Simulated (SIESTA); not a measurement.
## Te2W under changes of volume

One of the cells (25.750 Å³/atom); the others are scaled copies at fixed shape and fractional positions:

```
CELL_PARAMETERS angstrom
3.49600 0.00000 0.00000
0.00000 6.28200 0.00000
0.00000 0.00000 14.07000
ATOMIC_POSITIONS crystal
W 0.00000 0.90050 0.50000
W 0.50000 0.09950 0.00000
W 0.50000 0.54140 0.51490
W 0.00000 0.45860 0.01490
Te 0.50000 0.80020 0.36000
Te 0.00000 0.19980 0.86000
Te 0.00000 0.85170 0.11070
Te 0.50000 0.14830 0.61070
Te 0.50000 0.35590 0.15510
Te 0.00000 0.64410 0.65510
Te 0.00000 0.29410 0.40350
Te 0.50000 0.70590 0.90350
```

| Item | Value |
| --- | --- |
| Program | SIESTA 5.4.2 |
| Functional | LDA |
| Potentials or basis | PseudoDojo 0.4 standard (LDA files) |
| Basis | DZP (energy shift 0.003 Ry; two zetas on semicore shells) |
| Grid cutoff | 800 Ry |
| Energy shift | 0.003 Ry |
| k mesh | 6 × 4 × 2 |
| Occupations | fermi-dirac, width 0.05 eV |
| Spin | no spin polarisation |

| volume (Å³/atom) | energy over the lowest point (meV/atom) | pressure (GPa) | largest force (eV/Å) |
| --- | --- | --- | --- |
| 24.205 | 25.31 | 6.9 | 1.418 |
| 24.720 | 8.11 | 3.9 | 0.988 |
| 25.235 | 0.00 | 1.2 | 0.592 |
| 25.750 | 0.08 | -1.2 | 0.230 |
| 26.265 | ? | ? | ? |
| 26.780 | 21.29 | -5.2 | 0.444 |
| 27.295 | 40.96 | -7.0 | 0.724 |

What does the run at 26.265 Å³/atom give?

Energy over the lowest point 7.44 meV/atom; pressure -3.3 GPa; largest force 0.250 eV/Å.

Worked out: A Birch-Murnaghan fit of order 3 (a polynomial in V^(-2/3)) to the other rows has its minimum at 25.49 Å³/atom with B0 = V·E''(V) = 119 GPa and B' = 4.6 at fixed shape and positions, which overstates the stiffness. It gives 7.43 meV/atom at 26.265 Å³/atom, against the run's 7.44, and -dE/dV = -3.3 GPa, against -3.3.

Energies are extrapolated to zero smearing.

Caveats: short orbitals over semicore shells can move pressures by several GPa; the basis of atomic orbitals isn't converged, which shifts pressures, moduli and gaps; forces of over 1 eV/Å show positions far from the minimum, so gaps and moduli don't describe the material at rest (some runs).

Timing: 7 timed runs behind this (LDA single point; inputs of 12 atoms) needed 4 to 4.6 min of wall time each (median 4.1 min), on one thread of Arm Neoverse V1. Launch command of the longest: `siesta < Te2W.fdf > Te2W.out 2>&1`. The hosts were shared, so the times are rough.
